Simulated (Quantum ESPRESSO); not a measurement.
Crystal: Cu3N.

```xyz
4
Lattice="3.8070 0.0000 0.0000 0.0000 3.8070 0.0000 0.0000 0.0000 3.8070" Properties=species:S:1:pos:R:3 pbc="T T T"
Cu    0.0000    0.0000    1.9035
Cu    0.0000    1.9035    0.0000
Cu    1.9035    0.0000    0.0000
N     0.0000    0.0000    0.0000
```

Base run:

| Quantity | Value |
| --- | --- |
| Program | Quantum ESPRESSO 7.5 |
| Functional | PBE |
| Potentials or basis | unnamed-code NC SR PBE |
| Cutoff | 1252 eV |
| Density cutoff | 5007 eV |
| k mesh | 4 × 4 × 4, shifted |
| Occupations | fermi-dirac, width 0.05 eV |
| Spin | no spin polarisation |

Its results: pressure 1.8 GPa; electronic dielectric tensor (diagonal) 9.18.

Question: The run is repeated on the same cell with these changes: functional from PBE to WC. What comes out?

Answer: Pressure -4.2 GPa; electronic dielectric tensor (diagonal) 9.34.

WC binds more tightly than PBE, so the same cell stands under less pressure.

Caveats: the potentials were made for another functional, which shifts forces and pressure (some runs); the cell is more than 3 GPa from zero pressure, which shifts response properties (some runs).

Of two timed runs behind this (inputs of 4 atoms), the shorter took 8.1 min of wall time and the longer 9.5 min, on one thread of Intel Xeon at 2.5 GHz (Skylake/Cascade Lake). The hosts were shared, so the times are rough.
